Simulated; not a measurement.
# GaP: the effect of functional

Crystal: GaP.

```
Ga P
1.0
     1.90335    1.09890    6.29953
    -1.90335    1.09890    6.29953
     0.00000   -2.19780    6.29953
Ga P
2 2
Direct
  0.56463 0.56463 0.56463
  0.43537 0.43537 0.43537
  0.94261 0.94261 0.94261
  0.05739 0.05739 0.05739
```

Measurements of this composition are mostly on another form, of space group No. 216.

The cell isn't the ideal one: volume scaled by 0.94.

Alike in all runs:

* Program: an electronic-structure code
* Task: single point
* Potentials or basis: all-electron LAPW, scalar-relativistic
* Basis error allowed: 0.002 eV/atom
* k mesh: 8 × 8 × 8
* Occupations: fermi-dirac, width 0.05 eV
* Spin: no spin polarisation

```csv
functional,cutoff,gap on the mesh (eV),pressure (GPa),largest force (eV/Å)
LDA,300 eV (chosen from the basis error),?,?,?
PBEsol,299 eV (chosen from the basis error),0.72,1.9,0.28
r2SCAN,299 eV (chosen from the basis error),1.06,2.8,0.23
```

Q: What does the run with functional LDA give?

A: gap on the mesh 0.71 eV; pressure -0.3 GPa; largest force 0.30 eV/Å.

A k mesh can miss the band edges.

Wall-clock times with 4 atoms in the input: LDA single point, 22 s; PBEsol single point, 22 s; r2SCAN single point, 25 s. They ran on 2 threads of Arm Neoverse V2. The times give a sense of scale, and aren't a controlled comparison. The hosts were shared, and the program was a development build.
